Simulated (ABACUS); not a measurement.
# LaBi (Fm-3m) in ABACUS: equation of state, part 2 of 2

ABACUS 3.10.1.

## 3. Equation of state, PBE, 33.95 Å³/atom (volume scaled by 0.96)

INPUT

```
INPUT_PARAMETERS
suffix              LaBi
calculation         scf
basis_type          pw
pseudo_dir          ./
symmetry            1
dft_functional      pbe
ecutwfc             111
pseudo_rcut         10
nspin               1
nbands              17
ks_solver           dav
smearing_method     fd
smearing_sigma      0.00367493
scf_thr             1e-08
scf_nmax            100
mixing_type         broyden
mixing_beta         0.7
cal_force           1
cal_stress          1
kpar                4
```

STRU

```
ATOMIC_SPECIES
Bi 208.9804 Bi.upf
La 138.9055 La.upf

LATTICE_CONSTANT
1.8897261246

LATTICE_VECTORS
0.0000000000 3.2381364536 3.2381364536
3.2381364536 0.0000000000 3.2381364536
3.2381364536 3.2381364536 0.0000000000

ATOMIC_POSITIONS
Direct

Bi
0.0
1
0.5000000000 0.5000000000 0.5000000000 1 1 1

La
0.0
1
0.0000000000 0.0000000000 0.0000000000 1 1 1
```

KPT

```
K_POINTS
0
Gamma
7 7 7 0 0 0
```

Potentials or basis: PseudoDojo NC SR 0.4.1 PBE standard, plane waves.

Launch:

```
$ OMP_NUM_THREADS=1 mpirun -np 4 abacus > log
```

Results (log left out):

```yaml
Free_energy: -3190.0820 eV
Pressure: 4.8 GPa
Band_gap_on_the_k_mesh: none (metal or under the smearing width)
```

Caveat: spin-orbit coupling is left out, which moves the levels of the heavy elements.

## 4. Equation of state, PBE, 34.66 Å³/atom (volume scaled by 0.98)

INPUT is that of step 3.

Edit STRU of step 3 so:

```diff
@@ -8,5 +8,5 @@
 LATTICE_VECTORS
-0.0000000000 3.2381364536 3.2381364536
-3.2381364536 0.0000000000 3.2381364536
-3.2381364536 3.2381364536 0.0000000000
+0.0000000000 3.2604691349 3.2604691349
+3.2604691349 0.0000000000 3.2604691349
+3.2604691349 3.2604691349 0.0000000000
```

KPT is that of step 3.

Launch:

```
$ OMP_NUM_THREADS=1 mpirun -np 4 abacus > log
```

Results (log left out):

| Quantity | Value |
| --- | --- |
| Free energy | -3190.1180 eV |
| Pressure | 3.4 GPa |
| Band gap on the k mesh | none (metal or under the smearing width) |

Caveat: spin-orbit coupling is left out, which moves the levels of the heavy elements.

## 5. Equation of state, PBE, 35.37 Å³/atom

INPUT is that of step 4.

Edit STRU of step 4 so:

```diff
@@ -8,5 +8,5 @@
 LATTICE_VECTORS
-0.0000000000 3.2604691349 3.2604691349
-3.2604691349 0.0000000000 3.2604691349
-3.2604691349 3.2604691349 0.0000000000
+0.0000000000 3.2825000000 3.2825000000
+3.2825000000 0.0000000000 3.2825000000
+3.2825000000 3.2825000000 0.0000000000
```

KPT is that of step 4.

Potentials or basis: PseudoDojo NC SR 0.4.1 PBE standard, plane waves.

Launch:

```
$ OMP_NUM_THREADS=1 mpirun -np 4 abacus > log
```

running log:

```text
ABACUS v3.10.1

               Atomic-orbital Based Ab-initio Computation at UStc

 ------------------------------------------------------------------------------------

 READING GENERAL INFORMATION
                           global_out_dir = OUT.LaBi/
                           global_in_card = INPUT
                               pseudo_dir = ./
                              orbital_dir =
                                    DSIZE = 4
                                    GSIZE = 1

 READING UNITCELL INFORMATION
                                    ntype = 2
                  lattice constant (Bohr) = 1.88973
              lattice constant (Angstrom) = 1

 READING ATOM TYPE 1
                               atom label = Bi
                      L=0, number of zeta = 1
                      L=1, number of zeta = 1
[... 361 lines left out ...]
       3       -11.3093     0.00583090
       4       -11.2574     0.00583090
       5       -11.2574     0.00583090
       6       -11.2574     0.00583090
[... 9 lines left out ...]
      16        12.4665    7.69538e-21
[... 64 lines left out ...]
       5       -11.2556      0.0349854
       6       -11.2556      0.0349854
[... 9 lines left out ...]
      16        12.4138    1.32493e-19
      17        12.4667    4.60180e-20

------------------------------------------------------------------------------------------
 TOTAL-FORCE (eV/Angstrom)
------------------------------------------------------------------------------------------
                       Bi1         0.0000000000         0.0000000000         0.0000000000
                       La1         0.0000000000         0.0000000000         0.0000000000
------------------------------------------------------------------------------------------

----------------------------------------------------------------
 TOTAL-STRESS (KBAR)
----------------------------------------------------------------
        22.2153123439        -0.0000000000         0.0000000000
         0.0000000000        22.2153123439        -0.0000000000
         0.0000000000        -0.0000000000        22.2153123439
----------------------------------------------------------------
 TOTAL-PRESSURE: 22.215312 KBAR

 --------------------------------------------
 !FINAL_ETOT_IS -3190.1429146069090166 eV
 --------------------------------------------
```

stdout:

```text
96
                              ABACUS v3.10.1

               Atomic-orbital Based Ab-initio Computation at UStc

%%%%%%%%%%%%%%%%%%%%%%%%%%%%%%%%%%%%%%%%%%%%%%%%%%%%%%%%%%%%%%%%%%%%%%%%%%%%%%%%%%%%%%%%%%%%%%%%%%%%%%%%%
[... 36 lines left out ...]
 TOTAL-STRESS (KBAR)
----------------------------------------------------------------
        22.2153123439        -0.0000000000         0.0000000000
         0.0000000000        22.2153123439        -0.0000000000
         0.0000000000        -0.0000000000        22.2153123439
----------------------------------------------------------------
 TOTAL-PRESSURE: 22.215312 KBAR
```

Results:

```yaml
Free_energy: -3190.1429 eV
Pressure: 2.2 GPa
Band_gap_on_the_k_mesh: none (metal or under the smearing width)
```

Caveat: spin-orbit coupling is left out, which moves the levels of the heavy elements.

## 6. Equation of state, PBE, 36.08 Å³/atom (volume scaled by 1.02)

INPUT is that of step 5.

Edit STRU of step 5 so:

```diff
@@ -8,5 +8,5 @@
 LATTICE_VECTORS
-0.0000000000 3.2825000000 3.2825000000
-3.2825000000 0.0000000000 3.2825000000
-3.2825000000 3.2825000000 0.0000000000
+0.0000000000 3.3042390441 3.3042390441
+3.3042390441 0.0000000000 3.3042390441
+3.3042390441 3.3042390441 0.0000000000
```

KPT is that of step 5.

Potentials or basis: PseudoDojo NC SR 0.4.1 PBE standard, plane waves.

Launch:

```
$ OMP_NUM_THREADS=1 mpirun -np 4 abacus > log
```

Results (log left out):

| Quantity | Value |
| --- | --- |
| Free energy | -3190.1577 eV |
| Pressure | 1.1 GPa |
| Band gap on the k mesh | none (metal or under the smearing width) |

Caveat: spin-orbit coupling is left out, which moves the levels of the heavy elements.

## 7. Equation of state, PBE, 36.78 Å³/atom (volume scaled by 1.04)

INPUT is that of step 6.

Edit STRU of step 6 so:

```diff
@@ -8,5 +8,5 @@
 LATTICE_VECTORS
-0.0000000000 3.3042390441 3.3042390441
-3.3042390441 0.0000000000 3.3042390441
-3.3042390441 3.3042390441 0.0000000000
+0.0000000000 3.3256957430 3.3256957430
+3.3256957430 0.0000000000 3.3256957430
+3.3256957430 3.3256957430 0.0000000000
```

KPT is that of step 6.

Launch:

```
$ OMP_NUM_THREADS=1 mpirun -np 4 abacus > log
```

The run converged. Its results:

```
Free energy            : -3190.1635 eV
Pressure               : 0.2 GPa
Band gap on the k mesh : none (metal or under the smearing width)
```

Caveat: spin-orbit coupling is left out, which moves the levels of the heavy elements.

## 8. Equation of state, PBE, 37.49 Å³/atom (volume scaled by 1.06)

INPUT is that of step 7.

Edit STRU of step 7 so:

```diff
@@ -8,5 +8,5 @@
 LATTICE_VECTORS
-0.0000000000 3.3256957430 3.3256957430
-3.3256957430 0.0000000000 3.3256957430
-3.3256957430 3.3256957430 0.0000000000
+0.0000000000 3.3468790896 3.3468790896
+3.3468790896 0.0000000000 3.3468790896
+3.3468790896 3.3468790896 0.0000000000
```

KPT is that of step 7.

Launch:

```
$ OMP_NUM_THREADS=1 mpirun -np 4 abacus > log
```

Results (log left out):

- Free energy: -3190.1610 eV
- Pressure: -0.7 GPa
- Band gap on the k mesh: none (metal or under the smearing width)

Caveat: spin-orbit coupling is left out, which moves the levels of the heavy elements.

## 9. Equation of state, PBE

Potentials or basis: PseudoDojo NC SR 0.4.1 PBE standard, plane waves.

No new run: the results of the series are fitted here.

What came out:

```
Equilibrium volume                      : 36.91 Å³/atom
Bulk modulus                            : 48 GPa
Pressure derivative of the bulk modulus : 4.3
```

Energy against volume, from the lowest point:
```csv
volume (Å³/atom),energy (meV/atom)
33.246,64.94
33.954,40.74
34.661,22.72
35.368,10.28
36.076,2.87
36.783,0.00
37.490,1.23
```

Caveat: spin-orbit coupling is left out, which moves the levels of the heavy elements.

## 10. Comparison with measurements

Step 9. A measured bulk modulus of LaBi is 52 GPa (powder; “Tuning the electronic and the crystalline structure of LaBi by pressure”, 2016, arxiv:1607.03560); the calculated 48 GPa misses it by -8.6 %. The fit is for a static lattice scaled at fixed shape and fixed fractional positions.
